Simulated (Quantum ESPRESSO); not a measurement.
# V (P6_3/mmc) in Quantum ESPRESSO: settings compared, part 2 of 2

Quantum ESPRESSO 7.5.

## Step 3: Single point, LDA, collinear spin, ferromagnetic start, 13.04 Å³/atom

Contents of pw.in:

```
&CONTROL
  calculation = 'scf'
  prefix = 'pwscf'
  outdir = './tmp'
  pseudo_dir = './pseudo'
  tprnfor = .true.
  tstress = .true.
  disk_io = 'nowf'
/
&SYSTEM
  ibrav = 0
  nat = 2
  ntyp = 1
  ecutwfc = 45
  ecutrho = 360
  nbnd = 23
  occupations = 'smearing'
  smearing = 'fd'
  degauss = 0.00367493
  nspin = 2
  starting_magnetization(1) = 0.1538
/
&ELECTRONS
  conv_thr = 4d-10
  electron_maxstep = 120
  mixing_beta = 0.3
/
ATOMIC_SPECIES
V     50.9415 v_lda_v1.4.uspp.F.UPF
CELL_PARAMETERS angstrom
   2.5511303260    0.0000000000    0.0000000000
  -1.2755651630    2.2093436706    0.0000000000
   0.0000000000    0.0000000000    4.6269143324
ATOMIC_POSITIONS crystal
V      0.3333333333    0.6666666667    0.2500000000
V      0.6666666667    0.3333333333    0.7500000000
K_POINTS automatic
12 12 6 0 0 0
```

Potentials or basis: GBRV 1.5 LDA.

Run with:

```console
> OMP_NUM_THREADS=1 mpirun -n 2 pw.x -nk 2 -in pw.in > pw.out
```

pw.out:

```text
This program is part of the open-source Quantum ESPRESSO suite
     for quantum simulation of materials; please cite
         "P. Giannozzi et al., J. Phys.:Condens. Matter 21 395502 (2009);
         "P. Giannozzi et al., J. Phys.:Condens. Matter 29 465901 (2017);
         "P. Giannozzi et al., J. Chem. Phys. 152 154105 (2020);
     in publications or presentations arising from this work. More details at

     Message from routine setup:
     using ibrav=0 with symmetry is DISCOURAGED, use correct ibrav instead

     K-points division:     npool     =       2
     Subspace diagonalization in iterative solution of the eigenvalue problem:
     a serial algorithm will be used

     G-vector sticks info
     --------------------
     sticks:   dense  smooth     PW     G-vecs:    dense   smooth      PW
     Sum         583     295     91                20351     7207    1323

     Using Slab Decomposition

     bravais-lattice index     =            0
     lattice parameter (alat)  =       4.8209  a.u.
     unit-cell volume          =     175.9884 (a.u.)^3
     number of atoms/cell      =            2
     number of atomic types    =            1
     number of electrons       =        26.00
     number of Kohn-Sham states=           23
     kinetic-energy cutoff     =      45.0000  Ry
     charge density cutoff     =     360.0000  Ry
     scf convergence threshold =      4.0E-10
     mixing beta               =       0.3000
     number of iterations used =            8  plain     mixing
     Exchange-correlation=  SLA  PZ   NOGX NOGC
                           (   1   1   0   0   0   0   0)

     celldm(1)=   4.820938  celldm(2)=   0.000000  celldm(3)=   0.000000
[... 133 lines left out ...]
     Starting wfcs are   20 randomized atomic wfcs +    3 random wfcs

     Self-consistent Calculation

     iteration #  1     ecut=    45.00 Ry     beta= 0.30
     Davidson diagonalization with overlap
     ethr =  1.00E-02,  avg # of iterations =  3.5

     Threshold (ethr) on eigenvalues was too large:
     Diagonalizing with lowered threshold

     Davidson diagonalization with overlap
     ethr =  5.82E-04,  avg # of iterations =  1.0

     negative rho (up, down):  3.490E-04 6.680E-04
[... 139 lines left out ...]
     iteration # 13     ecut=    45.00 Ry     beta= 0.30
     Davidson diagonalization with overlap
     ethr =  3.18E-12,  avg # of iterations =  2.0

     negative rho (up, down):  6.744E-04 6.744E-04

     Magnetic moment per site  (integrated on atomic sphere of radius R)
     atom   1 (R=0.412)  charge= 11.2702  magn= -0.0000
     atom   2 (R=0.412)  charge= 11.2702  magn= -0.0000

     End of self-consistent calculation

     Number of k-points >= 100: set verbosity='high' to print the bands.

     the Fermi energy is    17.2547 ev

!    total energy              =    -290.12243433 Ry
     estimated scf accuracy    <          5.0E-11 Ry
     smearing contrib. (-TS)   =      -0.00162227 Ry
     internal energy E=F+TS    =    -290.12081206 Ry

     The total energy is F=E-TS. E is the sum of the following terms:
     one-electron contribution =     -89.94153125 Ry
     hartree contribution      =      57.82700813 Ry
     xc contribution           =     -38.90185896 Ry
     ewald contribution        =    -219.10442999 Ry

     total magnetization       =    -0.00 Bohr mag/cell
     absolute magnetization    =     0.00 Bohr mag/cell

     convergence has been achieved in  13 iterations

     negative rho (up, down):  6.744E-04 6.744E-04

     Forces acting on atoms (cartesian axes, Ry/au):

     atom    1 type  1   force =     0.00000000    0.00000000    0.00000000
     atom    2 type  1   force =     0.00000000    0.00000000    0.00000000

     Total force =     0.000000     Total SCF correction =     0.000000

     Computing stress (Cartesian axis) and pressure

     negative rho (up, down):  6.744E-04 6.744E-04
          total   stress  (Ry/bohr**3)                   (kbar)     P=      -24.41
  -0.00020655   0.00000000   0.00000000          -30.38        0.00        0.00
   0.00000000  -0.00020655   0.00000000            0.00      -30.38        0.00
   0.00000000   0.00000000  -0.00008466            0.00        0.00      -12.45

=------------------------------------------------------------------------------=
   JOB DONE.
=------------------------------------------------------------------------------=
```

Wall time 35 s (2 MPI ranks of Arm Neoverse V1, shared host); peak memory 0.22 GiB.

Results:

* Free energy: -3947.3168 eV
* Pressure: -2.4 GPa
* Band gap on the k mesh: none (metal or under the smearing width)
* Net moment: 0.00 μB per cell
* Absolute moment: 0.00 μB per cell
* Valence electrons inside the program's atomic spheres: V 11.27

## Step 4: Single point, LDA, collinear spin, ferromagnetic start, 13.32 Å³/atom

pw.in: that of step 3 with these lines changed.

```diff
@@ -30,5 +30,5 @@
 CELL_PARAMETERS angstrom
-   2.5511303260    0.0000000000    0.0000000000
-  -1.2755651630    2.2093436706    0.0000000000
-   0.0000000000    0.0000000000    4.6269143324
+   2.5690966245    0.0000000000    0.0000000000
+  -1.2845483122    2.2249029415    0.0000000000
+   0.0000000000    0.0000000000    4.6594993097
 ATOMIC_POSITIONS crystal
```

Run with:

```console
> OMP_NUM_THREADS=1 mpirun -n 2 pw.x -nk 2 -in pw.in > pw.out
```

It took 35 s on 2 MPI ranks of Arm Neoverse V1, shared host; peak memory 0.22 GiB.

Results (log left out):

* Free energy: -3947.3019 eV
* Pressure: -6.3 GPa
* Band gap on the k mesh: none (metal or under the smearing width)
* Net moment: 0.00 μB per cell
* Absolute moment: 0.00 μB per cell
* Valence electrons inside the program's atomic spheres: V 11.28

## Step 5: Single point, LDA, collinear spin, ferromagnetic start, 13.59 Å³/atom

pw.in: that of step 4 with these lines changed.

```diff
@@ -30,5 +30,5 @@
 CELL_PARAMETERS angstrom
-   2.5690966245    0.0000000000    0.0000000000
-  -1.2845483122    2.2249029415    0.0000000000
-   0.0000000000    0.0000000000    4.6594993097
+   2.5868150921    0.0000000000    0.0000000000
+  -1.2934075460    2.2402475846    0.0000000000
+   0.0000000000    0.0000000000    4.6916348032
 ATOMIC_POSITIONS crystal
```

Run with:

```console
> OMP_NUM_THREADS=1 mpirun -n 2 pw.x -nk 2 -in pw.in > pw.out
```

It took 36 s on 2 MPI ranks of Arm Neoverse V1, shared host; peak memory 0.22 GiB.

It converged, with:

```yaml
Free_energy: -3947.2742 eV
Pressure: -9.8 GPa
Band_gap_on_the_k_mesh: none (metal or under the smearing width)
Net_moment: 0.00 μB per cell
Absolute_moment: 0.00 μB per cell
Valence_electrons_inside_the_program's_atomic_spheres: V 11.30
```

## Step 6: Single point, LDA, collinear spin, ferromagnetic start, 13.87 Å³/atom

pw.in: that of step 5 with these lines changed.

```diff
@@ -30,5 +30,5 @@
 CELL_PARAMETERS angstrom
-   2.5868150921    0.0000000000    0.0000000000
-  -1.2934075460    2.2402475846    0.0000000000
-   0.0000000000    0.0000000000    4.6916348032
+   2.6042941027    0.0000000000    0.0000000000
+  -1.3021470513    2.2553848518    0.0000000000
+   0.0000000000    0.0000000000    4.7233360000
 ATOMIC_POSITIONS crystal
```

Potentials or basis: GBRV 1.5 LDA.

Run with:

```console
> OMP_NUM_THREADS=1 mpirun -n 2 pw.x -nk 2 -in pw.in > pw.out
```

Run time: 36 s. Hardware: 2 MPI ranks of Arm Neoverse V1, shared host; peak memory 0.22 GiB.

The run converged. Its results:

- Free energy: -3947.2352 eV
- Pressure: -12.9 GPa
- Band gap on the k mesh: none (metal or under the smearing width)
- Net moment: 0.00 μB per cell
- Absolute moment: 0.00 μB per cell
- Valence electrons inside the program's atomic spheres: V 11.31

## Step 7: Single point, LDA, collinear spin, ferromagnetic start, 14.15 Å³/atom

pw.in: that of step 6 with these lines changed.

```diff
@@ -30,5 +30,5 @@
 CELL_PARAMETERS angstrom
-   2.6042941027    0.0000000000    0.0000000000
-  -1.3021470513    2.2553848518    0.0000000000
-   0.0000000000    0.0000000000    4.7233360000
+   2.6215415862    0.0000000000    0.0000000000
+  -1.3107707930    2.2703216106    0.0000000000
+   0.0000000000    0.0000000000    4.7546172825
 ATOMIC_POSITIONS crystal
```

Run with:

```console
> OMP_NUM_THREADS=1 mpirun -n 2 pw.x -nk 2 -in pw.in > pw.out
```

Wall time 37 s (2 MPI ranks of Arm Neoverse V1, shared host); peak memory 0.22 GiB.

It converged, with:

| Quantity | Value |
| --- | --- |
| Free energy | -3947.1858 eV |
| Pressure | -15.7 GPa |
| Band gap on the k mesh | none (metal or under the smearing width) |
| Net moment | 0.00 μB per cell |
| Absolute moment | 0.00 μB per cell |
| Valence electrons inside the program's atomic spheres | V 11.32 |

## Step 8: Single point, LDA, collinear spin, ferromagnetic start, 14.43 Å³/atom

pw.in: that of step 7 with these lines changed.

```diff
@@ -30,5 +30,5 @@
 CELL_PARAMETERS angstrom
-   2.6215415862    0.0000000000    0.0000000000
-  -1.3107707930    2.2703216106    0.0000000000
-   0.0000000000    0.0000000000    4.7546172825
+   2.6385650605    0.0000000000    0.0000000000
+  -1.3192825302    2.2850643718    0.0000000000
+   0.0000000000    0.0000000000    4.7854922858
 ATOMIC_POSITIONS crystal
```

Run with:

```console
> OMP_NUM_THREADS=1 mpirun -n 2 pw.x -nk 2 -in pw.in > pw.out
```

Run time: 38 s. Hardware: 2 MPI ranks of Arm Neoverse V1, shared host; peak memory 0.24 GiB.

Results (log left out):

```yaml
Free_energy: -3947.1271 eV
Pressure: -18.3 GPa
Band_gap_on_the_k_mesh: none (metal or under the smearing width)
Net_moment: 0.00 μB per cell
Absolute_moment: 0.00 μB per cell
Valence_electrons_inside_the_program's_atomic_spheres: V 11.33
```

## Step 9: Single point, LDA, collinear spin, ferromagnetic start, 14.70 Å³/atom

pw.in: that of step 8 with these lines changed.

```diff
@@ -30,5 +30,5 @@
 CELL_PARAMETERS angstrom
-   2.6385650605    0.0000000000    0.0000000000
-  -1.3192825302    2.2850643718    0.0000000000
-   0.0000000000    0.0000000000    4.7854922858
+   2.6553716605    0.0000000000    0.0000000000
+  -1.3276858302    2.2996193144    0.0000000000
+   0.0000000000    0.0000000000    4.8159739502
 ATOMIC_POSITIONS crystal
```

Potentials or basis: GBRV 1.5 LDA.

Run with:

```console
> OMP_NUM_THREADS=1 mpirun -n 2 pw.x -nk 2 -in pw.in > pw.out
```

It took 40 s on 2 MPI ranks of Arm Neoverse V1, shared host; peak memory 0.24 GiB.

It converged, with:

| Quantity | Value |
| --- | --- |
| Free energy | -3947.0601 eV |
| Pressure | -20.5 GPa |
| Band gap on the k mesh | none (metal or under the smearing width) |
| Net moment | 0.00 μB per cell |
| Absolute moment | 0.00 μB per cell |
| Valence electrons inside the program's atomic spheres | V 11.34 |

## Step 10: Equation of state, LDA, collinear spin, ferromagnetic start

Potentials or basis: GBRV 1.5 LDA.

No new run: the results of the series are fitted here.

Results:

- Equilibrium volume: 12.88 Å³/atom (rough: see the caveat)
- Bulk modulus at fixed shape and positions: 201 GPa (rough)

Energy against volume, from the lowest point:
| volume (Å³/atom) | energy (meV/atom) |
| --- | --- |
| 13.039 | 0.00 |
| 13.317 | 7.48 |
| 13.594 | 21.30 |
| 13.872 | 40.83 |
| 14.149 | 65.53 |
| 14.427 | 94.86 |
| 14.704 | 128.35 |

Caveat: the minimum lies near or beyond the end of the volumes run; the cell was scaled at fixed shape and fractional positions, which overstates the stiffness of a crystal with free parameters, most of all of layers and chains.

## Step 11: The reference run

An earlier run on the cell as given: functional PBEsol; potentials or basis GBRV 1.5 PBEsol; cutoff 612 eV; density cutoff 4898 eV; k mesh 12 × 12 × 6; occupations fermi-dirac, width 0.05 eV; collinear spin, ferromagnetic start; starting moments [2.0, 2.0] μB.

- Pressure: -7.4 GPa
- Band gap on the k mesh: none (metal or under the smearing width)
- Net moment: 0.00 μB per cell
- Absolute moment: 0.00 μB per cell
- Valence electrons inside the program's atomic spheres: V 11.29

## Step 12: The runs side by side

| task | level | potentials or basis | form of the LDA correlation | gap on the mesh (eV) | pressure (GPa) | moment (μB) |
| --- | --- | --- | --- | --- | --- | --- |
| band structure | PBEsol | GBRV 1.5 PBEsol | - | none | -7.4 | 0.00 |
| equation of state | LDA | GBRV 1.5 LDA | PZ81 | - | - | - |
| single point | PBEsol | GBRV 1.5 PBEsol | - | none | -7.4 | 0.00 |

Alike in all rows: spin collinear, ferromagnetic start; cell as given; k mesh 12 × 12 × 6; cutoff (eV) 612; smearing fermi-dirac 0.05 eV.

Caveats: the minimum lies near or beyond the end of the volumes run (some runs); the cell was scaled at fixed shape and fractional positions, which overstates the stiffness of a crystal with free parameters, most of all of layers and chains (some runs).

Total energies depend on the potentials used, so only differences within one code and one set of settings carry meaning.
